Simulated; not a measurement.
Se on a Si site in Si

Method: DFT r2SCAN, scalar-relativistic, plane waves, PAW. Settings: 500 eV cutoff, 2×2×2 k-mesh, shifted by half a step, Gaussian smearing of 0.01 eV, collinear spin in charge +1 alone.

Host crystal, relaxed:

```
Si
1.0
     0.00000    2.72185    2.72185
     2.72185    0.00000    2.72185
     2.72185    2.72185    0.00000
Si
2
Direct
  0.75000 0.75000 0.75000
  0.50000 0.50000 0.50000
```

Supercell of 32 atoms, rows in host cell vectors: 1 -3 1; 1 1 -3; 1 1 1. Atoms relax at the host's cell from a start displaced at random by 0.06 Å near the defect, so other minima may exist. The cell is small, so energies carry finite-size errors of tenths of an eV. The host's Kohn–Sham gap is 0.77 eV. Atoms are taken from and returned to the elements' standard states. Charged cells are corrected for image charges with the computed static dielectric tensor (mean 11.7) and aligned with the host's potential at far atoms (alignment terms reach 0.26 eV; the program doubts the alignment in some charges, where it is up to 0.26 eV). No band-filling term is added, and the Fermi level counts from the host's valence band top.

With moments and this functional the run may sit in a state above the lowest one.

Defect: Se on a Si site set at (0.750, 0.750, 0.750) of the host cell. Before relaxation its nearest neighbours are 4 Si at 2.36 Å.

```json
{"charge": "+2", "E_f at the valence band top (eV)": "0.78", "over the neutral state (eV)": "-0.44", "moment (μB)": "0.00", "largest move (Å)": "0.14", "atoms near the site": "4 Si at 2.50 Å"}
{"charge": "+1", "E_f at the valence band top (eV)": "0.84", "over the neutral state (eV)": "-0.38", "moment (μB)": "1.00", "largest move (Å)": "0.16", "atoms near the site": "4 Si at 2.52 Å"}
{"charge": "0", "E_f at the valence band top (eV)": "1.22", "over the neutral state (eV)": "0.00", "moment (μB)": "0.00", "largest move (Å)": "0.17", "atoms near the site": "4 Si at 2.53 Å"}
```

Among the charges computed the stable one is +2 at the valence band top, changing to +1 at 0.06 eV, changing to 0 at 0.38 eV.

Cost: 4 runs of about 64 core-minutes in all, on AMD EPYC (Zen 3) (shared hosts).